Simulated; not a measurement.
CuI: stiffness from a series of strains

```
CELL_PARAMETERS angstrom
4.31000 0.00000 0.00000
-2.15500 3.73257 0.00000
0.00000 0.00000 7.09000
ATOMIC_POSITIONS crystal
Cu 0.33333 0.66667 0.00000
Cu 0.66667 0.33333 0.50000
I 0.33333 0.66667 0.38500
I 0.66667 0.33333 0.88500
```

Atoms are numbered in the order listed.

Conventional cell: a = 4.310 Å, b = 4.310 Å, c = 7.090 Å, α = 90.00°, β = 90.00°, γ = 120.00°. Around Cu (atom 1) lie 4 I at 2.62 to 2.73 Å. I (atom 3) has 4 Cu at 2.62 to 2.73 Å as nearest neighbours.

The cell is COD entry 9008867, as deposited and not checked against the literature; nothing was relaxed.

Spin–orbit coupling is left out, though it moves levels of the heavy atoms by tenths of an eV or more.

Computed with DFT, PBE, all-electron LAPW, scalar-relativistic.

Numerical set-up: a Γ-centred 11×11×6 k mesh, Fermi–Dirac smearing of 0.03 eV, basis error target 1 meV/atom, no spin polarisation.

The strain is applied along the Cartesian axes of the cell as listed (the other components stay zero). Fractional coordinates are held (clamped ions).

σ is the change of stress from the unstrained cell, whose pressure is -0.40 GPa (positive in compression); in σ tension is positive, so slopes are stress–strain coefficients at that pressure.

Only quantities that a quadratic follows smoothly over the whole series are listed; rougher ones are left out.

| εxx = εyy | σzz (GPa) | σxx (GPa) |
| --- | --- | --- |
| -0.0300 | -1.01 | -3.85 |
| -0.0200 | -0.64 | -2.38 |
| -0.0100 | -0.31 | -1.11 |
| 0.0000 | 0.00 | 0.00 |
| 0.0200 | 0.53 | 1.79 |
| 0.0300 | 0.77 | 2.49 |

(1) Fit the series and read off the stiffness at zero strain.

(2) One run, at εxx = εyy = 0.0100, is withheld. Predict its row.

Answers

(1) Least-squares fits y = p0 + p1 x + p2 x² to the rows give σzz (GPa): p1 = 29.5, p2 = -130; σxx (GPa): p1 = 105, p2 = -760. So C13 + C23 = 30 GPa and C11 + C12 = 105 GPa, for these axes.

(2) The fits give 0.28, 0.99; the run gave 0.28, 0.96.

Run times: 7 timed runs behind this (inputs of 4 atoms) took 2.7 to 6.3 min of wall time each (median 4.3 min), on one thread of Arm Neoverse V1 or Intel Xeon Platinum 8488C (Sapphire Rapids), where recorded. Launch command of the longest: `dft run input.yaml --threads 1 --pin off --max-ram 3072MiB --backend cpu --events-out ev --progress --plain --runs-dir out`. Some hosts were shared, and the program was a development build.
